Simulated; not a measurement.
## Frozen normal mode in BaSO4

Method: DFT PBE, scalar-relativistic, plane waves, PAW. Cutoff 420 eV, Γ-centred 6×6×6 k-points, Gaussian smearing of 0.05 eV. Spin–orbit coupling is left out, which matters for the heavy elements here. No spin polarisation. Energies are free energies at this smearing, counted from the undisturbed cell; pressure is positive in compression.

The starting cell (relaxed at this level; it needn't be the usual structure):

```
Ba S O
1.0
     0.00000    3.69563    3.69563
     3.69563    0.00000    3.69563
     3.69563    3.69563    0.00000
Ba S O
1 1 4
Direct
  0.50000 0.50000 0.50000
  0.00000 0.00000 0.00000
  0.11677 0.11677 0.11677
  0.64968 0.11677 0.11677
  0.11677 0.64968 0.11677
  0.11677 0.11677 0.64968
```

A zone-centre mode of this cell is frozen in: each atom moves by x times its row below, so x is the largest displacement.
```
atom ux uy uz
 Ba1  -0.684  -0.008   0.008
  S2   0.937   0.011  -0.011
  O3   0.999   0.000  -0.024
  O4   0.999   0.024   0.000
  O5   0.999   0.024  -0.024
  O6   0.999   0.000   0.000
```

| x (Å) | ΔE (meV/cell) | force along the mode (eV/Å) | pressure (GPa) | gap on the mesh (eV) |
| --- | --- | --- | --- | --- |
| -0.2000 | 45.0 | 0.61 | 0.8 | 4.40 |
| -0.1500 | 21.4 | 0.35 | 0.4 | 4.42 |
| -0.1000 | 8.3 | 0.18 | 0.2 | 4.45 |
| -0.0500 | 1.9 | 0.08 | 0.0 | ? |
| 0.0000 | 0.0 | 0.00 | 0.0 | 4.49 |
| 0.0500 | ? | -0.08 | 0.0 | ? |
| 0.1000 | 8.3 | -0.18 | 0.2 | 4.45 |
| 0.1500 | 21.4 | -0.35 | 0.4 | 4.42 |
| 0.1750 | 31.5 | -0.47 | 0.6 | 4.41 |
| 0.2000 | 45.0 | ? | ? | 4.40 |

**Question.** Give the withheld values.

**Answer.** gap on the mesh (eV) at x (Å) = -0.0500: 4.47; ΔE (meV/cell) at x (Å) = 0.0500: 1.9; gap on the mesh (eV) at x (Å) = 0.0500: 4.47; force along the mode (eV/Å) at x (Å) = 0.2000: -0.61; pressure (GPa) at x (Å) = 0.2000: 0.8.

Cost: 10 runs of about 3.5 core-minutes in all, on Arm Neoverse V1 (shared hosts).